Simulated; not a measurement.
WS2 with nitrogen replacing S: Gradients around a point defect

Defect: nitrogen replacing S, cell charge -1, 54 atoms; a supercell of WS2 (space group P6_3/mmc) built from a COD entry, with the ions relaxed around the defect (PBE).

```cif
data_structure
_symmetry_space_group_name_H-M 'P 1'
_symmetry_Int_Tables_number 1
_cell_length_a 9.5400
_cell_length_b 9.5400
_cell_length_c 12.5000
_cell_angle_alpha 90.000
_cell_angle_beta 90.000
_cell_angle_gamma 120.000
_cell_volume 985.23
loop_
_atom_site_label
_atom_site_type_symbol
_atom_site_fract_x
_atom_site_fract_y
_atom_site_fract_z
_atom_site_occupancy
W1 W 0.11111 0.22222 0.24970 1
W2 W 0.11116 0.55552 0.25011 1
W3 W 0.11116 0.88897 0.25011 1
W4 W 0.44436 0.22218 0.25011 1
W5 W 0.44436 0.55552 0.25011 1
W6 W 0.44444 0.88889 0.25003 1
W7 W 0.77782 0.22218 0.25011 1
W8 W 0.77778 0.55556 0.25005 1
W9 W 0.77782 0.88897 0.25011 1
W10 W 0.21635 0.11699 0.74993 1
W11 W 0.21635 0.43269 0.74993 1
W12 W 0.22301 0.77817 0.74725 1
W13 W 0.55516 0.11033 0.74725 1
W14 W 0.55523 0.44428 0.74780 1
W15 W 0.55516 0.77817 0.74725 1
W16 W 0.90064 0.11699 0.74993 1
W17 W 0.88905 0.44428 0.74780 1
W18 W 0.88905 0.77810 0.74780 1
N19 N 0.11111 0.22222 0.66502 1
S20 S 0.11186 0.55124 0.62278 1
S21 S 0.11186 0.89395 0.62278 1
S22 S 0.43938 0.22148 0.62278 1
S23 S 0.43938 0.55124 0.62278 1
S24 S 0.44444 0.88889 0.62187 1
S25 S 0.78209 0.22148 0.62278 1
S26 S 0.77778 0.55556 0.62237 1
S27 S 0.78209 0.89395 0.62278 1
S28 S 0.22238 0.11095 0.12440 1
S29 S 0.22238 0.44476 0.12440 1
S30 S 0.22218 0.77776 0.12447 1
S31 S 0.55557 0.11115 0.12447 1
S32 S 0.55552 0.44442 0.12445 1
S33 S 0.55557 0.77776 0.12447 1
S34 S 0.88857 0.11095 0.12440 1
S35 S 0.88891 0.44442 0.12445 1
S36 S 0.88891 0.77782 0.12445 1
S37 S 0.11111 0.22222 0.88566 1
S38 S 0.11222 0.55552 0.87272 1
S39 S 0.11222 0.89004 0.87272 1
S40 S 0.44330 0.22111 0.87272 1
S41 S 0.44330 0.55552 0.87272 1
S42 S 0.44444 0.88889 0.87226 1
S43 S 0.77781 0.22111 0.87272 1
S44 S 0.77778 0.55556 0.87331 1
S45 S 0.77781 0.89004 0.87272 1
S46 S 0.22196 0.11138 0.37572 1
S47 S 0.22196 0.44391 0.37572 1
S48 S 0.22222 0.77777 0.37567 1
S49 S 0.55556 0.11112 0.37567 1
S50 S 0.55545 0.44439 0.37567 1
S51 S 0.55556 0.77777 0.37567 1
S52 S 0.88942 0.11138 0.37572 1
S53 S 0.88894 0.44439 0.37567 1
S54 S 0.88894 0.77789 0.37567 1
```

Sites (sets of like atoms) are named by element and the number of their first atom in this list.

The defect sits at fractional position (0.1111, 0.2222, 0.6650).

All values are calculated (DFT, PBE, plane waves and PAW, scalar-relativistic, 420 eV cutoff, Γ-centred 3×3×2 k-points, Fermi–Dirac smearing 0.01 eV, cell charge -1), not measured.

Conventions: |V_zz| ≥ |V_yy| ≥ |V_xx|, η = (V_xx − V_yy)/V_zz, C_Q = eQV_zz/h.

Moments used: Q(14N) = 20.44 mb; Q(33S) = -69.40 mb. A dash for C_Q marks nuclei without such a moment.

The last gradient column comes from a run on the pure host: its own cell of 6 atoms at the same lattice, PBE, 12×12×3 k-points, ions relaxed with PBE. Small differences can come from the two k-meshes.

**Question.** List the sites by distance from the defect with their parameters.

**Answer.** The run is not spin-polarised.

```csv
site,atoms alike,distance (Å),V_zz (10²¹ V/m²),η,C_Q (MHz),V_zz (η) in the pure host
N,1,0.00,-2.44,0.00,-1.21,S -4.57 (0.00)
W10,3,2.04,-19.38,0.06,–,-17.56 (0.00)
S37,1,2.76,-4.96,0.00,8.32,-4.57 (0.00)
S20,6,3.18,-4.16,0.28,6.98,-4.57 (0.00)
W14,3,3.81,-16.49,0.01,–,-17.56 (0.00)
S46,3,4.05,-4.73,0.01,7.94,-4.57 (0.00)
S38,6,4.10,-4.62,0.14,7.75,-4.57 (0.00)
W12,3,4.97,-16.49,0.10,–,-17.56 (0.00)
S50,3,5.15,-4.61,0.01,7.73,-4.57 (0.00)
W1,1,5.19,-17.73,0.00,–,-17.56 (0.00)
S26,1,5.53,-4.44,0.00,7.45,-4.57 (0.00)
S24,1,5.53,-4.38,0.00,7.35,-4.57 (0.00)
S30,3,7.52,-4.64,0.01,7.78,-4.57 (0.00)
W6,1,7.57,-17.59,0.00,–,-17.56 (0.00)
```

The nearest sites are listed, then the nearest (where missing) and the farthest of each element: 14 of 21 sites, with |V_zz| up to 17.63 on the others.

Against the pure host, among the host's own atoms, the gradient tensor moves most on W10 at 2.04 Å, by 13.50 along its most changed direction (V_zz from -17.56 to -19.38); on W6, the farthest listed (7.57 Å), it moves by 0.04.

The impurity has 3 W at 2.04 Å. It stands 0.5 Å off the host's site.

The defect repeats with the cell of 54 atoms, so it feels its images. W12, S26, S24, S30 and W6 lie about as near to a second image as to the first, so V_zz and η there (zeros too) aren't those beside a lone defect. The relaxation keeps the site symmetry 3m of the start, so the impurity can move only along its axis; a start off the site could end lower. A uniform background compensates the cell's charge. Without spin–orbit coupling the gradients at and beside W can be off by some per cent, at some sites by more.

Timing: of two timed runs behind this (inputs of 6 to 54 atoms), the shorter took 1.9 min of wall time and the longer 8.3 min, on 1 to 4 threads of Arm Neoverse N1 or Arm Neoverse V1. Launch command of the longer: `dft run input.yaml --threads 4 --pin off --max-ram 8192MiB --backend cpu --events-out ev --progress --plain --runs-dir out`. The machines were shared, so the times are rough. The program was a development build.
